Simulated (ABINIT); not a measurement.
# SnSe2 (P-3m1) in ABINIT: settings compared

One crystal, SnSe2, is run at these levels: LDA, PBE, PBEsol; tasks: single point, relaxation of cell and atoms.

Program: ABINIT 10.8.3 (patched build). These are calculated values, not measurements. Logs are shortened: lines on timing, memory, paths and dates and some standing lists are left out, and cuts for length are marked. The log counts tension as positive stress, the text compression.

## (1) The crystal as given

It takes space group P-3m1 (No. 164, trigonal). Conventional cell: a = 3.811 Å, b = 3.811 Å, c = 6.136 Å, α = 90.00°, β = 90.00°, γ = 120.00°. Sn (site symmetry -3m) has 6 Se at 2.68 Å as nearest neighbours. Se (site symmetry 3m) has 3 Sn at 2.68 Å as nearest neighbours.

## (2) Single point, LDA

The input, run.abi:

```
# Pseudopotentials
pp_dirpath "./"
pseudos "Sn.upf, Se.upf"

# Structure
acell 7.2017462609 7.2017462609 11.5953595007
rprim
     1.0000000000     0.0000000000     0.0000000000
    -0.5000000000     0.8660254038     0.0000000000
     0.0000000000     0.0000000000     1.0000000000
ntypat 2
znucl 50 34
natom 3
typat 1 2 2
xred
     0.0000000000     0.0000000000     0.0000000000
     0.6666666667     0.3333333333     0.7510000000
     0.3333333333     0.6666666667     0.2490000000

# Plane-wave basis
ecut 39.0

# k points
kptopt 1
ngkpt 6 6 4
nshiftk 1
shiftk 0.0 0.0 0.0

# Exchange and correlation
ixc 7

# Bands and occupations
nband 28
occopt 3
tsmear 0.00183747

# SCF cycle
nstep 100
tolvrs 1.0e-10

# Output
iomode 3
prtwf 0
prteig 0
prtebands 0
enunit 1
prtden 1
prtvha 1
prtvclmb 1
prtpot 1
prtelf 1
```

Potentials or basis: PseudoDojo NC SR LDA v0.4.1 standard.

Launch:

```
> abinit run.abi > log 2>&1
```

run.abo:

```text
.Version 10.8.3 of ABINIT
 Symmetries : space group P-3 m 1 (#164); Bravais hP (primitive hexag.)
================================================================================
 Values of the parameters that define the memory need of the present run
     intxc =       0    ionmov =       0      iscf =       7    lmnmax =       6
     lnmax =       6     mgfft =      72  mpssoang =       3    mqgrid =    3260
     natom =       3  nloc_mem =       1    nspden =       1   nspinor =       1
    nsppol =       1      nsym =      12    n1xccc =    2501    ntypat =       2
    occopt =       3   xclevel =       1
       mpw =        6078          nfft =      145800          nkpt =          24
================================================================================
================================================================================

--------------------------------------------------------------------------------
------------- Echo of variables that govern the present computation ------------
--------------------------------------------------------------------------------
 -outvars: echo values of preprocessed input variables --------
            acell      7.2017462609E+00  7.2017462609E+00  1.1595359501E+01 Bohr
              amu      1.18710000E+02  7.89600000E+01
             ecut      3.90000000E+01 Hartree
           enunit           1
              ixc           7
         kptrlatt        6    0    0      0    6    0      0    0    4
          kptrlen      4.32104776E+01
            natom           3
            nband          28
            ngfft          45      45      72
             nkpt          24
            nstep         100
             nsym          12
           ntypat           2
           occopt           3
        prtebands           0
           prteig           0
           prtelf           1
           prtpot           1
         prtvclmb           1
           prtvha           1
            prtwf           0
            rprim      1.0000000000E+00  0.0000000000E+00  0.0000000000E+00
                      -5.0000000000E-01  8.6602540380E-01  0.0000000000E+00
                       0.0000000000E+00  0.0000000000E+00  1.0000000000E+00
          spgroup         164
           tolvrs      1.00000000E-10
           tsmear      1.83747000E-03 Hartree
            typat      1  2  2
           xangst      0.0000000000E+00  0.0000000000E+00  0.0000000000E+00
                       1.9054999987E+00  1.1001409372E+00  4.6081359969E+00
                      -5.4052144433E-16  2.2002818744E+00  1.5278639990E+00
            xcart      0.0000000000E+00  0.0000000000E+00  0.0000000000E+00
                       3.6008731304E+00  2.0789650712E+00  8.7081149850E+00
                      -1.0214374950E-15  4.1579301424E+00  2.8872445157E+00
             xred      0.0000000000E+00  0.0000000000E+00  0.0000000000E+00
                       6.6666666667E-01  3.3333333333E-01  7.5100000000E-01
                       3.3333333333E-01  6.6666666667E-01  2.4900000000E-01
            znucl       50.00000   34.00000

================================================================================

 chkinp: Checking input parameters for consistency.

================================================================================
== DATASET  1 ==================================================================

--- !DatasetInfo
iteration_state: {dtset: 1, }
dimensions: {natom: 3, nkpt: 24, mband: 28, nsppol: 1, nspinor: 1, nspden: 1, mpw: 6078, }
cutoff_energies: {ecut:  39.0, pawecutdg:  -1.0, }
electrons: {nelect:   4.60000000E+01, charge:   0.00000000E+00, occopt:   3.00000000E+00, tsmear:   1.83747000E-03, }
meta: {optdriver: 0, ionmov: 0, optcell: 0, iscf: 7, paral_kgb: 0, }
...

 Exchange-correlation functional for the present dataset will be:
  LDA: Perdew-Wang 92 LSD fit to Ceperley-Alder data - ixc=7
  J.P.Perdew and Y.Wang, PRB 45, 13244 (1992)

 Real(R)+Recip(G) space primitive vectors, cartesian coordinates (Bohr,Bohr^-1):
 R(1)=  7.2017463  0.0000000  0.0000000  G(1)=  0.1388552  0.0801681  0.0000000
 R(2)= -3.6008731  6.2368952  0.0000000  G(2)=  0.0000000  0.1603362  0.0000000
 R(3)=  0.0000000  0.0000000 11.5953595  G(3)=  0.0000000  0.0000000  0.0862414
 Unit cell volume ucvol=  5.2082339E+02 bohr^3
 Angles (23,13,12)=  9.00000000E+01  9.00000000E+01  1.20000000E+02 degrees

 getcut: wavevector=  0.0000  0.0000  0.0000  ngfft=  45  45  72
         ecut(hartree)=     39.000   => boxcut(ratio)=   2.17329

--- Pseudopotential description ------------------------------------------------
- pspini: atom type   1  psp file is ./Sn.upf
12 -1012 2 -1 1608                            pspcod,pspxc,lmax,lloc,mmax
     nproj     2     2     2

- pspini: atom type   2  psp file is ./Se.upf
12 -1012 2 -1 1198                            pspcod,pspxc,lmax,lloc,mmax
     nproj     2     2     2

   4.10480650E+03                                ecore*ucvol(ha*bohr**3)
--------------------------------------------------------------------------------

================================================================================

--- !BeginCycle
iteration_state: {dtset: 1, }
solver: {iscf: 7, nstep: 100, nline: 4, wfoptalg: 0, }
tolerances: {tolvrs: 1.00E-10, }
...

     iter   Etot(hartree)      deltaE(h)  residm     vres2
 ETOT  1  -319.07497162566    -3.191E+02 1.616E+00 1.113E+02
 ETOT  2  -320.97296148675    -1.898E+00 4.097E-02 1.272E+01
 ETOT  3  -320.97490902844    -1.948E-03 2.396E-02 2.210E+00
 ETOT  4  -320.97499037418    -8.135E-05 4.867E-03 1.991E-01
 ETOT  5  -320.97501034065    -1.997E-05 4.432E-03 6.683E-03
 ETOT  6  -320.97501055071    -2.101E-07 9.159E-04 6.513E-04
 ETOT  7  -320.97501058502    -3.431E-08 3.163E-04 1.795E-05
 ETOT  8  -320.97501058629    -1.265E-09 8.888E-04 2.580E-06
 ETOT  9  -320.97501058660    -3.100E-10 2.261E-04 6.040E-08
 ETOT 10  -320.97501058661    -8.583E-12 6.098E-04 4.451E-10
 ETOT 11  -320.97501058661    -2.899E-12 1.270E-04 1.151E-11

 At SCF step   11       vres2   =  1.15E-11 < tolvrs=  1.00E-10 =>converged.

 Compute ELF
--------------------------------------------------------------------------------

 Compute kinetic energy density

 Compute gradient of the electron density
 Electron Localization Function (ELF) [min:0;max:1]
)     Maximum=    8.4539E-01  at reduced coord.    0.6667    0.3333    0.5694
)     Minimum=    0.0000E+00  at reduced coord.    0.3333    0.6667    0.2500
   Integrated=    1.6339E+02

--------------------------------------------------------------------------------
 End of ELF section

 Cartesian components of stress tensor (hartree/bohr^3)
  sigma(1 1)= -3.40924016E-06  sigma(3 2)=  0.00000000E+00
  sigma(2 2)= -3.40924070E-06  sigma(3 1)=  0.00000000E+00
  sigma(3 3)= -5.18208187E-05  sigma(2 1)=  0.00000000E+00

--- !ResultsGS
iteration_state: {dtset: 1, }
comment   : Summary of ground state results
lattice_vectors:
- [  7.2017463,   0.0000000,   0.0000000, ]
- [ -3.6008731,   6.2368952,   0.0000000, ]
- [  0.0000000,   0.0000000,  11.5953595, ]
lattice_lengths: [   7.20175,    7.20175,   11.59536, ]
lattice_angles: [ 90.000,  90.000, 120.000, ] # degrees, (23, 13, 12)
lattice_volume:   5.2082339E+02
convergence: {deltae: -2.899E-12, res2:  1.151E-11, residm:  1.270E-04, diffor: null, }
etotal    :  -3.20975011E+02
entropy   :   0.00000000E+00
fermie    :   1.45687191E-01
cartesian_stress_tensor: # hartree/bohr^3
- [ -3.40924016E-06,   0.00000000E+00,   0.00000000E+00, ]
- [  0.00000000E+00,  -3.40924070E-06,   0.00000000E+00, ]
- [  0.00000000E+00,   0.00000000E+00,  -5.18208187E-05, ]
pressure_GPa:   5.7508E-01
xred      :
- [  0.0000E+00,   0.0000E+00,   0.0000E+00, Sn]
- [  6.6667E-01,   3.3333E-01,   7.5100E-01, Se]
- [  3.3333E-01,   6.6667E-01,   2.4900E-01, Se]
cartesian_forces: # hartree/bohr
- [  9.97034192E-29,  -4.02946571E-28,  -0.00000000E+00, ]
- [  9.97034192E-29,   2.87818979E-28,  -9.45199271E-03, ]
- [ -1.99406838E-28,   1.15127592E-28,   9.45199271E-03, ]
force_length_stats: {min:   4.15098435E-28, max:   9.45199271E-03, mean:   6.30132848E-03, }
...

 Integrated electronic density in atomic spheres:
 ------------------------------------------------
 Atom  Sphere_radius  Integrated_density
    1        2.00000         10.50774032
    2        2.00000         13.23522695
    3        2.00000         13.23522695
================================================================================

 ----iterations are completed or convergence reached----

 Mean square residual over all n,k,spin=   20.619E-08; max=  12.700E-05
 reduced coordinates (array xred) for    3 atoms
       0.000000000000      0.000000000000      0.000000000000
       0.666666666667      0.333333333333      0.751000000000
       0.333333333333      0.666666666667      0.249000000000
 rms dE/dt=  5.1666E-02; max dE/dt=  1.0960E-01; dE/dt below (all hartree)
    1       0.000000000000      0.000000000000      0.000000000000
    2       0.000000000000     -0.000000000000      0.109599253518
    3       0.000000000000     -0.000000000000     -0.109599253518

 cartesian coordinates (angstrom) at end:
    1      0.00000000000000     0.00000000000000     0.00000000000000
    2      1.90549999869437     1.10014093720680     4.60813599687231
    3     -0.00000000000000     2.20028187441359     1.52786399896299

 cartesian forces (hartree/bohr) at end:
    1      0.00000000000000    -0.00000000000000    -0.00000000000000
    2      0.00000000000000     0.00000000000000    -0.00945199271413
    3     -0.00000000000000     0.00000000000000     0.00945199271413
 frms,max,avg= 4.4557121E-03 9.4519927E-03   0.000E+00  0.000E+00  0.000E+00 h/b

 cartesian forces (eV/Angstrom) at end:
    1      0.00000000000000    -0.00000000000000    -0.00000000000000
    2      0.00000000000000     0.00000000000000    -0.48604100746114
    3     -0.00000000000000     0.00000000000000     0.48604100746114
 frms,max,avg= 2.2912193E-01 4.8604101E-01   0.000E+00  0.000E+00  0.000E+00 e/A
 length scales=  7.201746260900  7.201746260900 11.595359500700 bohr
              =  3.810999997389  3.810999997389  6.135999995835 angstroms
 Fermi (or HOMO) energy (eV) =   3.96435   Average Vxc (eV)= -10.40242
 Eigenvalues (   eV  ) for nkpt=  24  k points:
 kpt#   1, nband= 28, wtk=  0.00694, kpt=  0.0000  0.0000  0.0000 (reduced coord)
 -43.40049  -43.40049  -43.40028  -43.40028  -43.34976  -43.34976  -43.34923  -43.34923
 -43.33133  -43.33121  -17.56315  -17.56315  -17.51879  -17.50567  -17.50567  -10.44569
  -8.66256   -2.53820    2.92523    2.92523    3.24275    3.24275    3.63465    4.47783
   6.43073    8.16417    8.16417   11.67872
 prteigrs : prtvol=0 or 1, do not print more k-points.

--- !EnergyTerms
iteration_state     : {dtset: 1, }
comment             : Components of total free energy in Hartree
kinetic             :  2.03703836795810E+02
hartree             :  9.60901684102043E+01
xc                  : -6.94723384784691E+01
Ewald energy        : -1.70524007112797E+02
psp_core            :  7.88137892763374E+00
local_psp           : -2.64461717363577E+02
non_local_psp       : -1.24192328179735E+02
internal            : -3.20975007000931E+02
'-kT*entropy'       : -3.58567901068083E-06
total_energy        : -3.20975010586610E+02
total_energy_eV     : -8.73417498838009E+03
band_energy         : -3.92676103273589E+01
...

 Cartesian components of stress tensor (hartree/bohr^3)
  sigma(1 1)= -3.40924016E-06  sigma(3 2)=  0.00000000E+00
  sigma(2 2)= -3.40924070E-06  sigma(3 1)=  0.00000000E+00
  sigma(3 3)= -5.18208187E-05  sigma(2 1)=  0.00000000E+00

-Cartesian components of stress tensor (GPa)         [Pressure=  5.7508E-01 GPa]
- sigma(1 1)= -1.00303308E-01  sigma(3 2)=  0.00000000E+00
- sigma(2 2)= -1.00303324E-01  sigma(3 1)=  0.00000000E+00
- sigma(3 3)= -1.52462112E+00  sigma(2 1)=  0.00000000E+00

== END DATASET(S) ==============================================================
================================================================================

 -outvars: echo values of variables after computation  --------
            acell      7.2017462609E+00  7.2017462609E+00  1.1595359501E+01 Bohr
           etotal     -3.2097501059E+02
            fcart      9.9703419166E-29 -4.0294657125E-28 -0.0000000000E+00
                       9.9703419166E-29  2.8781897947E-28 -9.4519927141E-03
                      -1.9940683833E-28  1.1512759179E-28  9.4519927141E-03
            rprim      1.0000000000E+00  0.0000000000E+00  0.0000000000E+00
                      -5.0000000000E-01  8.6602540380E-01  0.0000000000E+00
                       0.0000000000E+00  0.0000000000E+00  1.0000000000E+00
           strten     -3.4092401608E-06 -3.4092407045E-06 -5.1820818651E-05
                       0.0000000000E+00  0.0000000000E+00  0.0000000000E+00
           xangst      0.0000000000E+00  0.0000000000E+00  0.0000000000E+00
                       1.9054999987E+00  1.1001409372E+00  4.6081359969E+00
                      -5.4052144433E-16  2.2002818744E+00  1.5278639990E+00
             xred      0.0000000000E+00  0.0000000000E+00  0.0000000000E+00
                       6.6666666667E-01  3.3333333333E-01  7.5100000000E-01
                       3.3333333333E-01  6.6666666667E-01  2.4900000000E-01
 Calculation completed.
```

Run time: 2.8 min. Hardware: 1 thread of Arm Neoverse V1, shared host; peak memory 0.14 GiB.

What came out:

```
Free energy                                           : -8734.1750 eV
Pressure                                              : 0.6 GPa
Largest force                                         : 0.486 eV/Å
Band gap on the k mesh                                : 0.66 eV, indirect (least direct gap 0.84 eV)
Valence electrons inside the program's atomic spheres : Sn 10.51; Se 13.24
```

Forces in eV/Å, atoms in the order of the input:
```
Sn   0.000  0.000  0.000
Se   0.000  0.000 -0.486
Se   0.000  0.000  0.486
```

Caveat: spin-orbit coupling is left out, which moves the levels of the heavy elements. A k mesh can miss the band edges.

(Part 1 of 2 ends here.)
